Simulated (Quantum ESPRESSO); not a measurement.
# Si: dielectric tensor and Born charges under several settings

```
Si
1.0
     0.00000    2.72185    2.72185
     2.72185    0.00000    2.72185
     2.72185    2.72185    0.00000
Si
2
Direct
  0.50000 0.50000 0.50000
  0.75000 0.75000 0.75000
```

All runs used Quantum ESPRESSO 7.5; k mesh 10 × 10 × 10, shifted; given cell; no spin polarisation; occupations smeared at first, fixed for the response.

```csv
level,potentials,cutoff (eV),pressure (GPa),ε∞ (diagonal)
LDA,PseudoDojo 0.4.1 SR LDA standard,435,-2.5,13.31
PBE,PseudoDojo 0.4.1 SR PBE standard,490,1.2,12.91
PBEsol,PseudoDojo 0.4.1 SR PBEsol standard,490,-0.7,13.29
WC,PseudoDojo 0.4.1 SR PBE standard,490,?,?
BLYP,PseudoDojo 0.4.1 SR PBE standard,490,5.0,12.15
AM05,PseudoDojo 0.4.1 SR PBE standard,490,0.0,13.23
```

Q: What stands in the row left open?

A: Pressure 0.2 GPa; ε∞ 13.32.

Caveats: the potentials were made for another functional, which shifts forces and pressure (some runs); the cell is more than 3 GPa from zero pressure, which shifts response properties (some runs).

For the row left open. Caveat: the potentials were made for another functional, which shifts forces and pressure.

Time and hardware: 6 timed runs behind this (inputs of 2 atoms) took 2.1 to 2.7 min of wall time each (median 2.5 min), on one thread of Intel Xeon at 2.5 GHz (Skylake/Cascade Lake). The hosts were shared with other jobs.
